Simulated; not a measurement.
Run this with the program's Python interface and show what comes out.

Script `ybh2.py`:
```python
import dft as az


def main() -> None:
    lattice = az.Lattice.of(
        [0.0, 2.63, 2.63],
        [2.63, 0.0, 2.63],
        [2.63, 2.63, 0.0],
    )
    sites = [
        ("Yb", [0.0, 0.0, 0.0]),
        ("H", [0.25, 0.25, 0.25]),
        ("H", [0.75, 0.75, 0.75]),
    ]
    structure = az.Crystal(lattice=lattice)
    for symbol, position in sites:
        structure = structure.atom(symbol, position)

    base = (
        structure.calculation()
        .functional("pbesol")
        .occupations("fermi_dirac")
        .pseudopotentials("paw")
        .kpoints(7, 7, 7)
        .basis(35 * az.Ry)
        .band_table()
    )
    typed = base.input()
    rows = []
    for value in [4, 6, 9]:
        edited = typed.set(az.key.basis.ecutrho_ratio, value)
        data = az.Session.from_dict(edited).plan().execute().report
        rows.append((value, data["free_energy_ev"], data["n_iterations"], len(data["eigenvalues_ev"][0]) if "eigenvalues_ev" in data else 0))
    for row in rows:
        print("; ".join(f"{name} = {round(v, 4) if isinstance(v, float) else v}" for name, v in zip(["density ratio", "F eV", "iterations", "bands listed"], row)))


if __name__ == "__main__":
    main()
```

```console
$ python ybh2.py
density ratio = 4; F eV = -13709.7062; iterations = 7; bands listed = 17
density ratio = 6; F eV = -13709.7062; iterations = 7; bands listed = 17
density ratio = 9; F eV = -13709.7062; iterations = 7; bands listed = 17
```

What to keep in mind:
- Absolute energies stand on the zero of these potentials, so only differences at equal settings mean something. A total without «per atom» is that of the cell as typed.
- Semilocal functionals put the nearly full 4f shell of Yb too close to the Fermi level.
- For a metal this k-point mesh is coarse: on a finer one energies can move by several to tens of meV an atom and pressures by half a GPa or more, differences at one mesh by less.
- The starting cell is as deposited in a crystallographic database; the results hold for this polymorph, which needn't be the stable one.
- Run time: 4.5 s on 1 thread of Intel(R) Xeon(R) Platinum 8259CL CPU @ 2.50GHz (Skylake/Cascade Lake) (shared host), peak memory 0.41 GiB.
